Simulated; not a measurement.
# TaF3 (Pm-3m): notebook

Runs on TaF3. Level: PBE. Tasks: single point.

All numbers are computed with an electronic-structure code; they aren't measurements. Logs are shortened: lines on timing, memory, paths and dates and some standing lists are left out, and cuts for length are marked.

### Step 1. The crystal as given

Symmetry: Pm-3m, No. 221, cubic system. The conventional cell has a = 3.901 Å, b = 3.901 Å, c = 3.901 Å, α = 90.00°, β = 90.00°, γ = 90.00°. Ta (site symmetry m-3m) is surrounded by 6 F at 1.95 Å. F (site symmetry 4/mmm) is surrounded by 2 Ta at 1.95 Å.

### Step 2. Single point, PBE

Contents of input.yaml:

```yaml
crystal:
  lattice:
    - [3.9012, 0.0, 0.0]
    - [0.0, 3.9012, 0.0]
    - [0.0, 0.0, 3.9012]
  atoms:
    - { symbol: Ta, position: [0.0, 0.0, 0.0] }
    - { symbol: F, position: [0.0, 0.0, 0.5] }
    - { symbol: F, position: [0.0, 0.5, 0.0] }
    - { symbol: F, position: [0.5, 0.0, 0.0] }
hamiltonian:
  xc: pbe
  pseudopotentials: { kind: paw }
kpoints:
  mp_grid: { grid: [7, 7, 7] }
scf:
  occupations: { method: gaussian, width: 0.013 }
output:
  forces: true
  stress: true
  eigenvalues: true
```

Potentials or basis: built-in PAW.

Launch:

```bash
> dft run input.yaml --threads 2 --pin off --max-ram 5632MiB --backend cpu --events-out ev --progress --plain --runs-dir out
```

Output:

```text
Warning: RAYON_NUM_THREADS=2 ignored (pool sized by the plan → 2); use --threads N
Engine: dft, x86_64-unknown-linux-gnu
Pseudopotentials: kind: paw
Pseudopotential: Ta, paw, valence charge 13, recommended cutoff 420 eV (normal), Ta.paw
Pseudopotential: F, paw, valence charge 7, recommended cutoff 420 eV (normal), F.paw
Functional definition: PBE
  parameter kappa = 0.804
  parameter beta = 0.06672455060314922
  exchange = pbe_x(kappa = kappa, mu = beta*pi^2/3)
  correlation = pbe_c(beta = beta)
Crystal: 4 atoms, lattice volume = 59.374 Å³
Basis set: ecut = 420 eV, 1189 PW (Γ), exchange–correlation on 54×54×54 points (8 copies of the dense FFT grid, shifted against one another)
Bands: 21, of which v1, the nominal top of the filled ones, is band 17 counted from 1 (16 counted from 0)
Symmetry: 48 space group operations
Space group: Pm-3m (ITA 221), of the structure as read, at distance tolerance 3.9e-5 Å
k-points: 20 of 343
Non-local potential: Ta, projectors of the file, l = 0: 3, l = 1: 2, l = 2: 2, l = 3: 1
Non-local potential: F, projectors of the file, l = 0: 2, l = 1: 2, l = 2: 1
PAW form: soft (Blöchl's): semilocal exchange-correlation on the pseudo side does not see the compensation charge
PAW one-centre angular grid: Ta, 590 points (default); XC on 64 Gauss nodes
PAW one-centre angular grid: F, 110 points (default); XC on 64 Gauss nodes
Initial density: superposition of atomic densities (neutral atoms: chi_scale 0, normalization atom), corrected by the library's trained network
Initial wavefunctions: pseudopotential atomic-orbital guess
Functional: x = pbe(κ = 0.804, μ = 0.2195149727645171), c = pbe(β = 0.06672455060314922)
SCF iter   1: F=—  HF=-12357.772549 eV  |F-HF|=—  |Δ(HF+E_count)|=         —  Δρ=2.79e-3  dr2=4.87e-3  ethr=1.77e-3  ⟨swp⟩=6.0  Hψ=2025  notcnv=0
preconditioner: auto → LDOS  [insulator: Δε(μ)=0.029 eV  Ē_g=11.186 eV  σ=0.013 eV  W_gap=0.55  n_scr=18 (ndim 8)  ℏωp=21.6 eV  f_vac=0.260  D(μ)=10.10/eV (n_scr^D=170)  ε∞_Penn≈4.7  β→1.0]
SCF iter   2: F=—  HF=-12357.773228 eV  |F-HF|=—  |Δ(HF+E_count)|=   6.79e-4  Δρ=1.70e-3  dr2=2.38e-3  ethr=1.43e-5  ⟨swp⟩=2.0  Hψ=660  notcnv=0  defer=6
SCF iter   3: F=—  HF=-12357.772889 eV  |F-HF|=—  |Δ(HF+E_count)|=   3.38e-4  Δρ=1.54e-3  dr2=1.42e-3  ethr=7.01e-6  ⟨swp⟩=2.0  Hψ=503  notcnv=0  defer=6
SCF iter   4: F=—  HF=-12357.772536 eV  |F-HF|=—  |Δ(HF+E_count)|=   3.53e-4  Δρ=5.35e-4  dr2=1.94e-4  ethr=4.16e-6  ⟨swp⟩=2.0  Hψ=684  notcnv=0  defer=6
SCF iter   5: F=—  HF=-12357.772517 eV  |F-HF|=—  |Δ(HF+E_count)|=   1.95e-5  Δρ=1.08e-4  dr2=3.86e-6  ethr=5.70e-7  ⟨swp⟩=2.0  Hψ=801  notcnv=0  defer=6
SCF iter   6: F=—  HF=-12357.770794 eV  |F-HF|=—  |Δ(HF+E_count)|=   1.72e-3  Δρ=4.82e-5  dr2=3.97e-7  ethr=1.14e-8  ⟨swp⟩=3.0  Hψ=839  notcnv=0  defer=6
SCF iter   7: F=-12357.770794 eV  HF=-12357.770794 eV  |F-HF|=2.80e-10  |Δ(HF+E_count)|=   2.17e-7  Δρ=5.31e-6  dr2=7.26e-9  ethr=2.94e-10  ⟨swp⟩=6.5  Hψ=1753  notcnv=0
SCF 1 converged in 7 iterations: F = -12357.770794 eV  dr2 = 7.26e-9
SCF converged after 7 iterations
Free energy (F): -12357.770794 eV
Harris-Foulkes:  -12357.770794 eV  (|F-HF|=2.80e-10)
Internal energy: -12357.769931 eV  (E = F + TS)
E sigma→0 (E₀):  -12357.770363 eV
Entropy (-TS):   -0.000863 eV (-0.216 meV/atom)
Fermi energy:    10.277078 eV
--- Per-component energies (eV) ---
  E_band       = -370.318964
  E_kinetic    = 998.567086
  E_local      = -3353.440325  (includes V_loc(G=0)·N_el)
  E_nonlocal   = 237.653361
  E_hartree    = 1286.238011
  E_xc         = -458.105836
  E_vxc        = -511.179105  (∫ρ·V_xc dr)
  E_paw        = -9001.265038  (= ΣΔE_a)
  E_vpaw       = -314.405043  (= ΣTr[D̂ρ^β])
  E_aug_tail   = 0.005990  (compensation charges beyond the density's cutoff)
  E_ewald      = -2067.423180
  E_smearing   = -0.000863  (= −TS)
  E_closure    = 0.000000  (closes the sum)
  Σ components = -12357.770794   (vs F -12357.770794, Δ=0.00e0)
--- Forces (eV/Å), atoms counted from 1 ---
  atom   1  Ta    -0.00000000     0.00000000     0.00000000
  atom   2  F      0.00000000    -0.00000000     0.00000000
  atom   3  F      0.00000000     0.00000000     0.00000000
  atom   4  F      0.00000000    -0.00000000    -0.00000000
  max |Σ_I F_I| component: 2.95e-29 eV/Å
--- Stress (GPa, compression-positive) ---
       25.694108       0.000000       0.000000
       -0.000000      25.694108       0.000000
        0.000000       0.000000      25.694108
  P = ⅓ Tr σ = 25.6941 GPa (256.941 kbar)
--- Band table (eV; the first three rows and the last of 20) ---
  k-point 0: bands = ["-59.8570", "-26.7326", "-26.7326", "-26.7326", "-18.8474", "-18.5478", "-18.5478", "0.0722", "0.0722", "0.0722", "0.9834", "0.9834", "0.9834", "1.0369", "1.0369", "1.0369", "9.0352", "9.0352", "9.0352", "9.7581", "12.9107"]
  k-point 1: bands = ["-59.8567", "-26.8099", "-26.7315", "-26.7315", "-18.7904", "-18.5465", "-18.3759", "-0.3018", "0.0800", "0.0800", "0.7315", "0.8672", "0.8672", "0.9582", "1.0233", "1.0233", "9.0514", "9.3340", "9.3340", "10.0656", "12.9356"]
  k-point 2: bands = ["-59.8561", "-26.9739", "-26.7288", "-26.7288", "-18.7520", "-18.5437", "-17.8879", "-1.3970", "0.1062", "0.1062", "0.4468", "0.5878", "0.5878", "0.9000", "1.0246", "1.0246", "9.0883", "10.0072", "10.0072", "10.8512", "12.9891"]
  k-point 19: bands = ["-59.8528", "-27.0843", "-27.0839", "-27.0839", "-17.4596", "-17.4432", "-17.4432", "-2.2777", "-2.2777", "-2.2295", "-1.0546", "-1.0351", "-1.0351", "1.5890", "1.5890", "1.6065", "11.8571", "11.9018", "11.9018", "14.0604", "16.5983"]
```

Wall time 0.76 s (2 threads of Intel Xeon Platinum 8488C (Sapphire Rapids), shared host); peak memory 0.37 GiB.

Results:

```
Free energy            : -12357.7708 eV
Pressure               : 25.7 GPa
Band gap on the k mesh : none (metal or under the smearing width)
```

Caveat: so large a pressure means that the cell lies far from this level's equilibrium, or that cutoff or potentials fall short; the pressure holds a Pulay correction of +0.6 GPa for the finite cutoff. Spin-orbit coupling is left out, which matters for the levels of Ta.

### Step 3. Single point, PBE

input.yaml: that of step 2 with these lines changed.

```diff
@@ -16,3 +16,3 @@
 scf:
-  occupations: { method: gaussian, width: 0.013 }
+  occupations: { method: gaussian, width: 0.014 }
 output:
```

Potentials or basis: built-in PAW.

Launch:

```bash
> dft run input.yaml --threads 2 --pin off --max-ram 5632MiB --backend cpu --events-out ev --progress --plain --runs-dir out
```

Output:

```text
Warning: RAYON_NUM_THREADS=2 ignored (pool sized by the plan → 2); use --threads N
[... 9 set-up lines as earlier in the session ...]
Crystal: 4 atoms, lattice volume = 59.374 Å³
Basis set: ecut = 420 eV, 1189 PW (Γ), exchange–correlation on 54×54×54 points (8 copies of the dense FFT grid, shifted against one another)
Bands: 21, of which v1, the nominal top of the filled ones, is band 17 counted from 1 (16 counted from 0)
[... 2 set-up lines as earlier in the session ...]
k-points: 20 of 343
[... 7 set-up lines as earlier in the session ...]
[... 13 lines left out ...]
Harris-Foulkes:  -12357.770861 eV  (|F-HF|=3.97e-10)
Internal energy: -12357.769911 eV  (E = F + TS)
E sigma→0 (E₀):  -12357.770386 eV
Entropy (-TS):   -0.000950 eV (-0.238 meV/atom)
Fermi energy:    10.276790 eV
--- Per-component energies (eV) ---
  E_band       = -370.318751
  E_kinetic    = 998.567180
  E_local      = -3353.440803  (includes V_loc(G=0)·N_el)
  E_nonlocal   = 237.653476
  E_hartree    = 1286.238353
  E_xc         = -458.105830
  E_vxc        = -511.179096  (∫ρ·V_xc dr)
  E_paw        = -9001.265098  (= ΣΔE_a)
  E_vpaw       = -314.405094  (= ΣTr[D̂ρ^β])
  E_aug_tail   = 0.005990  (compensation charges beyond the density's cutoff)
  E_ewald      = -2067.423180
  E_smearing   = -0.000950  (= −TS)
  E_closure    = -0.000000  (closes the sum)
  Σ components = -12357.770861   (vs F -12357.770861, Δ=0.00e0)
--- Forces (eV/Å), atoms counted from 1 ---
  atom   1  Ta     0.00000000    -0.00000000     0.00000000
  atom   2  F      0.00000000     0.00000000     0.00000000
  atom   3  F      0.00000000    -0.00000000    -0.00000000
  atom   4  F      0.00000000     0.00000000     0.00000000
  max |Σ_I F_I| component: 1.26e-28 eV/Å
--- Stress (GPa, compression-positive) ---
       25.694264       0.000000      -0.000000
        0.000000      25.694264       0.000000
        0.000000       0.000000      25.694264
  P = ⅓ Tr σ = 25.6943 GPa (256.943 kbar)
--- Band table (eV; the first three rows and the last of 20) ---
  k-point 0: bands = ["-59.8571", "-26.7326", "-26.7326", "-26.7326", "-18.8474", "-18.5478", "-18.5478", "0.0722", "0.0722", "0.0722", "0.9835", "0.9835", "0.9835", "1.0369", "1.0369", "1.0369", "9.0351", "9.0351", "9.0351", "9.7581", "12.9107"]
  k-point 1: bands = ["-59.8568", "-26.8099", "-26.7315", "-26.7315", "-18.7904", "-18.5465", "-18.3759", "-0.3018", "0.0800", "0.0800", "0.7315", "0.8672", "0.8672", "0.9582", "1.0233", "1.0233", "9.0514", "9.3340", "9.3340", "10.0656", "12.9356"]
  k-point 2: bands = ["-59.8561", "-26.9739", "-26.7288", "-26.7288", "-18.7520", "-18.5437", "-17.8879", "-1.3970", "0.1062", "0.1062", "0.4468", "0.5879", "0.5879", "0.9000", "1.0246", "1.0246", "9.0883", "10.0072", "10.0072", "10.8512", "12.9891"]
  k-point 19: bands = ["-59.8528", "-27.0843", "-27.0839", "-27.0839", "-17.4596", "-17.4432", "-17.4432", "-2.2777", "-2.2777", "-2.2294", "-1.0546", "-1.0350", "-1.0350", "1.5890", "1.5890", "1.6065", "11.8571", "11.9018", "11.9018", "14.0604", "16.5983"]
```

It took 0.73 s on 2 threads of Intel Xeon Platinum 8488C (Sapphire Rapids), shared host; peak memory 0.37 GiB.

What came out:

```yaml
Free_energy: -12357.7709 eV
Pressure: 25.7 GPa
Band_gap_on_the_k_mesh: none (metal or under the smearing width)
```

Levels at points of the mesh, in eV from the Fermi level:
```csv
k point,band 15,band 16,band 17,band 18,band 19,band 20
"(0.00, 0.00, 0.00)",-9.24,-9.24,-1.24,-1.24,-1.24,-0.52
```

Caveat: so large a pressure means that the cell lies far from this level's equilibrium, or that cutoff or potentials fall short; the pressure holds a Pulay correction of +0.6 GPa for the finite cutoff.

### Step 4. Single point, PBE

input.yaml: that of step 3 with these lines changed.

```diff
@@ -16,3 +16,3 @@
 scf:
-  occupations: { method: gaussian, width: 0.014 }
+  occupations: { method: gaussian, width: 0.015 }
 output:
```

Launch:

```bash
> dft run input.yaml --threads 2 --pin off --max-ram 5632MiB --backend cpu --events-out ev --progress --plain --runs-dir out
```

It took 0.79 s on 2 threads of Intel Xeon Platinum 8488C (Sapphire Rapids), shared host; peak memory 0.37 GiB.

Results (log left out):

```yaml
Free_energy: -12357.7709 eV
Pressure: 25.7 GPa
Band_gap_on_the_k_mesh: none (metal or under the smearing width)
```

Levels at points of the mesh, in eV from the Fermi level:
```tsv
k point	band 15	band 16	band 17	band 18	band 19	band 20
(0.00, 0.00, 0.00)	-9.24	-9.24	-1.24	-1.24	-1.24	-0.52
```

Caveat: so large a pressure means that the cell lies far from this level's equilibrium, or that cutoff or potentials fall short; the pressure holds a Pulay correction of +0.6 GPa for the finite cutoff. The run has no spin-orbit coupling, so splittings on Ta are missing.

### Step 5. Single point, PBE

input.yaml: that of step 4 with these lines changed.

```diff
@@ -16,3 +16,3 @@
 scf:
-  occupations: { method: gaussian, width: 0.015 }
+  occupations: { method: gaussian, width: 0.016 }
 output:
@@ -21 +21,5 @@
   eigenvalues: true
+  write_density: true
+  write_potential: true
+  elf: true
+  volumetric_format: npy
```

Launch:

```bash
> dft run input.yaml --threads 2 --pin off --max-ram 5632MiB --backend cpu --events-out ev --progress --plain --runs-dir out
```

Run time: 1.1 s. Hardware: 2 threads of Intel Xeon Platinum 8488C (Sapphire Rapids), shared host; peak memory 0.38 GiB.

Results (log left out):

* Free energy: -12357.7710 eV
* Pressure: 25.7 GPa
* Band gap on the k mesh: none (metal or under the smearing width)

Levels at points of the mesh, in eV from the Fermi level:
| k point | band 15 | band 16 | band 17 | band 18 | band 19 | band 20 |
| --- | --- | --- | --- | --- | --- | --- |
| (0.00, 0.00, 0.00) | -9.24 | -9.24 | -1.24 | -1.24 | -1.24 | -0.52 |

Caveat: so large a pressure means that the cell lies far from this level's equilibrium, or that cutoff or potentials fall short; the pressure holds a Pulay correction of +0.6 GPa for the finite cutoff.

### Step 6. Overview

```tsv
smearing	gap on the mesh (eV)	pressure (GPa)
gaussian 0.013 eV	none	25.7
gaussian 0.014 eV	none	25.7
gaussian 0.015 eV	none	25.7
gaussian 0.016 eV	none	25.7
```

Alike in all rows: task single point; level PBE; potentials or basis built-in PAW; no spin polarisation; cell as given; k mesh 7 × 7 × 7; cutoff (eV) 420.

Every run on the cell as given and a fine mesh finds a metal.

Caveats: so large a pressure means that the cell lies far from this level's equilibrium, or that cutoff or potentials fall short.

Total energies depend on the potentials used, so only differences within one code and one set of settings carry meaning.
